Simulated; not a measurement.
MgSe:

```
CELL_PARAMETERS angstrom
0.00000 2.72550 2.72550
2.72550 0.00000 2.72550
2.72550 2.72550 0.00000
ATOMIC_POSITIONS crystal
Se 0.50000 0.50000 0.50000
Mg 0.00000 0.00000 0.00000
```

Base run:

```yaml
Program: an electronic-structure code
Functional: PBEsol
Potentials_or_basis: all-electron LAPW, scalar-relativistic
Cutoff: 192 eV (chosen from the basis error)
Basis_error_allowed: 0.001 eV/atom
k_mesh: 8 × 8 × 8
Occupations: fermi-dirac, width 0.05 eV
Spin: no spin polarisation
```

Its results: band gap on the k mesh 1.77 eV, indirect (least direct gap 2.50 eV); pressure -0.1 GPa.

Problem. The run is repeated on the same cell with these changes: potentials or basis from all-electron LAPW, scalar-relativistic to all-electron LAPW, non-relativistic. What comes out?

Solution. Band gap on the k mesh 1.83 eV, indirect (least direct gap 2.92 eV); pressure 0.3 GPa.

Caveats: relativity is left out, which matters for the heavier elements (some runs).

Of two timed runs behind this (PBEsol band structure; inputs of 2 atoms), the shorter took 6.7 s of wall time and the longer 7.2 s, on one thread of Arm Neoverse V1. The hosts were shared with other jobs. The program was a development build.
